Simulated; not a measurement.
**What moves the field gradients of Ca2Si?**

Cell of run 1: a computed structure from the Materials Project (it need not be an observed phase), taken as it stands.

```cif
data_Ca2Si
_symmetry_space_group_name_H-M 'Pnma'
_symmetry_Int_Tables_number 62
_cell_length_a 7.6055
_cell_length_b 4.8322
_cell_length_c 9.0219
_cell_angle_alpha 90.000
_cell_angle_beta 90.000
_cell_angle_gamma 90.000
loop_
_atom_site_label
_atom_site_type_symbol
_atom_site_symmetry_multiplicity
_atom_site_Wyckoff_symbol
_atom_site_fract_x
_atom_site_fract_y
_atom_site_fract_z
Ca1 Ca 4 c 0.3457 0.7500 0.0751
Ca5 Ca 4 c 0.0191 0.2500 0.1786
Si Si 4 c 0.7531 0.2500 0.6040
```

One atom of each set is listed.

All runs are DFT with the program (plane waves and PAW, scalar-relativistic unless spin–orbit coupling is named, Γ-centred meshes, Fermi–Dirac smearing where given) in this cell.

Run 1: PBE, gradients read without the response of the cores, atoms as given; 420 eV, 4×6×3 k-points, smearing 0.02 eV.
Run 2: r2SCAN, gradients read without the response of the cores, atoms as given; 500 eV, 4×6×3 k-points, smearing 0.02 eV.
Run 3: PBE, gradients read without the response of the cores, atoms as given; 550 eV, 4×6×3 k-points, smearing 0.02 eV.

| run | Ca1 V_zz (η) | Ca5 V_zz (η) | Si V_zz (η) |
| --- | --- | --- | --- |
| 1 | 1.22 (0.01) | 0.92 (0.54) | 0.47 (0.54) |
| 2 | 1.31 (0.09) | 1.00 (0.47) | 0.46 (0.45) |
| 3 | ? | ? | ? |

V_zz in 10²¹ V/m².

Q: Estimate the row of run 3.

A: Ca1: 1.22 (0.01); Ca5: 0.92 (0.54); Si: 0.47 (0.54). It lies nearest to run 1, from whose tensors on these sites it differs by 0.00 at most (largest principal value of the difference). Taken one at a time, the functional (r2SCAN with its higher cutoff) moves the tensors on these sites by up to 0.10 (largest principal value of the change, on Ca1), the cutoff by 0.00.

In runs 1, 2, 3 the gap is small for the k-mesh or the smearing, and small gradients can still move by 0.1 × 10²¹ V/m² or more.

Run times: 3 timed runs behind this (inputs of 12 atoms) took 37 to 82 s of wall time each, on one thread of Intel Xeon Platinum 8259CL (Skylake/Cascade Lake). Launch command: `dft run input.yaml --threads 1 --pin off --max-ram 3072MiB --backend cpu --events-out ev --progress --plain --runs-dir out`. The hosts were shared, and the program was a development build.
